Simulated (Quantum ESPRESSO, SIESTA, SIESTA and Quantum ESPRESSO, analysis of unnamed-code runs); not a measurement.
# AlN (P6_3mc):Ga_Al, a ladder of methods on one cell (SIESTA and Quantum ESPRESSO)

We place the charge-transition levels of Ga_Al in AlN (P6_3mc) with atom-centred orbitals, then repeat the energies at other levels of method to see what holds. Model: a cell of 72 host atoms with 1 Al taken out and 1 Ga put in.

Calculated with SIESTA and Quantum ESPRESSO; SIESTA numerical-orbital DFT, PBEsol, DZP basis, PseudoDojo 0.4.1 potentials converted to PSML; charged supercells in a uniform background, point-charge correction with alignment at far sites.

**1. Starting point**

The cell holds 72 atoms: 35 Al, 36 N and 1 Ga. Cell: a = 9.367 Å, b = 9.367 Å, c = 10.011 Å, α = 90.0°, β = 90.0°, γ = 120.0°. It derives from AlN (space group P6_3mc). Nearest the centre at fractional (0.444, 0.556, 0.500): Ga34 at 0.00 Å, N11 at 1.90 Å, N43 at 1.90 Å, N35 at 1.90 Å, N40 at 1.91 Å, Al33 at 3.08 Å, Al37 at 3.08 Å, Al9 at 3.08 Å.

As a file:

```xyz
72
Lattice="9.3671 0.0000 0.0000 -4.6835 8.1121 0.0000 0.0000 0.0000 10.0108" Properties=species:S:1:pos:R:3 pbc="T T T"
Al    1.5612    0.9013    2.4990
Al    0.0000    1.8027    5.0017
N     1.5612    0.9013    4.4083
N     0.0000    1.8027    1.9056
Al    1.5612    0.9013    7.5044
Al    0.0000    1.8027   10.0071
N     1.5612    0.9013    9.4138
N     0.0000    1.8027    6.9110
Al    0.0000    3.6054    2.4990
Al   -1.5612    4.5067    5.0017
N     0.0000    3.6054    4.4083
N    -1.5612    4.5067    1.9056
Al    0.0000    3.6054    7.5044
Al   -1.5612    4.5067   10.0071
N     0.0000    3.6054    9.4138
N    -1.5612    4.5067    6.9110
Al   -1.5612    6.3094    2.4990
Al   -3.1224    7.2108    5.0017
N    -1.5612    6.3094    4.4083
N    -3.1224    7.2108    1.9056
Al   -1.5612    6.3094    7.5044
Al   -3.1224    7.2108   10.0071
N    -1.5612    6.3094    9.4138
N    -3.1224    7.2108    6.9110
Al    4.6835    0.9013    2.4990
Al    3.1224    1.8027    5.0017
N     4.6835    0.9013    4.4083
N     3.1223    1.8027    1.9056
Al    4.6835    0.9013    7.5044
Al    3.1224    1.8027   10.0071
N     4.6835    0.9013    9.4138
N     3.1223    1.8027    6.9110
Al    3.1223    3.6054    2.4990
Ga    1.5612    4.5067    5.0017
N     3.1223    3.6054    4.4083
N     1.5612    4.5067    1.9056
Al    3.1223    3.6054    7.5044
Al    1.5612    4.5067   10.0071
N     3.1223    3.6054    9.4138
N     1.5612    4.5067    6.9110
Al    1.5612    6.3094    2.4990
Al    0.0000    7.2107    5.0017
N     1.5612    6.3094    4.4083
N     0.0000    7.2108    1.9056
Al    1.5612    6.3094    7.5044
Al    0.0000    7.2107   10.0071
N     1.5612    6.3094    9.4138
N     0.0000    7.2108    6.9110
Al    7.8059    0.9013    2.4990
Al    6.2447    1.8027    5.0017
N     7.8059    0.9013    4.4083
N     6.2447    1.8027    1.9056
Al    7.8059    0.9013    7.5044
Al    6.2447    1.8027   10.0071
N     7.8059    0.9013    9.4138
N     6.2447    1.8027    6.9110
Al    6.2447    3.6054    2.4990
Al    4.6835    4.5067    5.0017
N     6.2447    3.6054    4.4083
N     4.6835    4.5067    1.9056
Al    6.2447    3.6054    7.5044
Al    4.6835    4.5067   10.0071
N     6.2447    3.6054    9.4138
N     4.6835    4.5067    6.9110
Al    4.6835    6.3094    2.4990
Al    3.1223    7.2107    5.0017
N     4.6835    6.3094    4.4083
N     3.1223    7.2107    1.9056
Al    4.6835    6.3094    7.5044
Al    3.1223    7.2107   10.0071
N     4.6835    6.3094    9.4138
N     3.1223    7.2107    6.9110
```

Screening for the image-charge correction: ε∞ = (4.46, 4.46, 4.69), ε0 = (8.01, 8.01, 9.50), from a response run on this crystal (DFPT, PBEsol, Quantum ESPRESSO) at that run's own cell.

The cell's shortest repeat is 9.4 Å.

The primitive cell was relaxed at this level beforehand, to 42.26 Å³.

The defect-free supercell was relaxed beforehand, from displaced atoms: they ended at most 0.01 Å from the sites they started about, so the symmetric structure holds.

**2. Band edges**

Levels are counted from the valence top, which comes from the unit cell, dense mesh; the energy of the host comes from the defect-free supercell at the defects' own k-points, so that the host's part of the sampling error cancels.

Contents of host.fdf:

```
SystemName                      AlN
SystemLabel                     host
NumberOfSpecies                 2
NumberOfAtoms                   4
%block ChemicalSpeciesLabel
  1   13 Al
  2    7 N
%endblock ChemicalSpeciesLabel
LatticeConstant                 1.0 Ang
%block LatticeVectors
     3.122353000    -0.000006000     0.000000000
    -1.561181000     2.704034000     0.000000000
     0.000000000     0.000000000     5.005415000
%endblock LatticeVectors
AtomicCoordinatesFormat         Fractional
%block AtomicCoordinatesAndAtomicSpecies
     0.666665682     0.333334566     0.499261899  1
     0.333334318     0.666665434     0.999261799  1
     0.666667319     0.333332717     0.880714386  2
     0.333332681     0.666667283     0.380714486  2
%endblock AtomicCoordinatesAndAtomicSpecies
%block kgrid.MonkhorstPack
   12   0   0  0.00
    0  12   0  0.00
    0   0   6  0.00
%endblock kgrid.MonkhorstPack
XC.Functional                   GGA
XC.Authors                      PBEsol
PAO.BasisSize                   DZP
PAO.EnergyShift                 0.005 Ry
Mesh.Cutoff                     300 Ry
OccupationFunction              FD
ElectronicTemperature           0.01 eV
MaxSCFIterations                150
SCF.MustConverge                true
SCF.Mixer.Method                Pulay
SCF.Mixer.Weight                0.2
SCF.Mixer.History               10
SCF.DM.Tolerance                1.0e-4
SCF.H.Tolerance                 1.0e-3 eV
WriteForces                     true
Charge.Mulliken                 end
```

Command:

```sh
$ OMP_NUM_THREADS=1 siesta host.fdf > host.out
```

What it wrote:

```text
Version         : 5.4.2

                           ***********************
                           *  WELCOME TO SIESTA  *
                           ***********************

[...]
reinit: Reading from file host.fdf

reinit: -----------------------------------------------------------------------
reinit: System Name: AlN
reinit: -----------------------------------------------------------------------
reinit: System Label: host
reinit: -----------------------------------------------------------------------

initatom: Reading input for the pseudopotentials and atomic orbitals ----------
Species number:   1 Atomic number:   13 Label: Al
Species number:   2 Atomic number:    7 Label: N

[... pseudopotential checks and orbital generation ...]

prinput: Basis input

PAO.BasisType split

%block ChemicalSpeciesLabel
    1   13 Al                      # Species index, atomic number, species label
    2    7 N                       # Species index, atomic number, species label
%endblock ChemicalSpeciesLabel

%block PAO.Basis                 # Define Basis set
# WARNING: This information might be incomplete!
[...]
(Free)E + p*V (eV/cell)     -693.9155
Target enthalpy (eV/cell)     -693.9241
[...]
siesta: Final energy (eV):
siesta:  Band Struct. =    -214.954279
siesta:       Kinetic =     440.615373
siesta:       Hartree =     152.955617
siesta:         Exch. =    -206.292368
siesta:         Corr. =     -22.097524
siesta:   Exch.-corr. =    -228.389891
siesta:  Ion-electron =    -712.026078
siesta:       Ion-ion =    -347.079087
siesta:         Total =    -693.924066
siesta:         Fermi =      -6.458075
[...]
siesta: Stress tensor (static) (eV/Ang**3):
siesta:    -0.000547    0.000008   -0.000000
siesta:     0.000008   -0.000538    0.000000
siesta:    -0.000000    0.000000    0.000479
[...]
siesta: Cell volume =         42.260415 Ang**3
[...]
siesta: Pressure (static):
siesta:                Solid            Molecule  Units
siesta:           0.00000220          0.00000216  Ry/Bohr**3
siesta:           0.00020212          0.00019799  eV/Ang**3
siesta:           0.32383567          0.31722074  kBar
[...]
mulliken: Qtot =       16.000

Mulliken Atomic Populations:
Atom #   charge [q] valence [e]  Species
     1     0.213178    2.786822  Al
     2     0.213179    2.786821  Al
     3    -0.213178    5.213178  N
     4    -0.213178    5.213178  N
 Total    -0.000000

Job completed
```

It took 50 s on 1 MPI rank of Arm Neoverse V2, shared host; peak memory 0.25 GiB.

The gap at this level is 4.15 eV.

Test of the sampling: at one point at (¼, ¼, ¼) the host's energy lies 16 meV an atom below its value on the primitive cell's dense mesh, close enough for the relaxations, while formation energies at this sampling may be off by a tenth of an eV or more.

[end of part 1 of 4]

[Logs are printed without paths, hosts, clocks, repeated set-up lines and the standing remarks that a program may print on its own settings, such as how far it seeks lower states.]

[Hosts, paths, dates, database ids (printed as entryN), source tags and the programs' standing remarks are cut or masked in the printed files.]

[For some hosts the program warned that the k-mesh of the response run may be too coarse for force constants and the static dielectric constant; such warnings are not shown here.]

[Charge tables in the logs are Mulliken or Hirshfeld populations, whose sizes and signs can differ; where basis functions stand at a vacancy, SIESTA counts their charge against the missing atom's valence.]

[In relaxation paths of CP2K, step 0 can be the structure after the first move, since the trajectory file begins there, and the last row can be the final structure solved once more.]

[This study's Quantum ESPRESSO runs used version 7.5.]
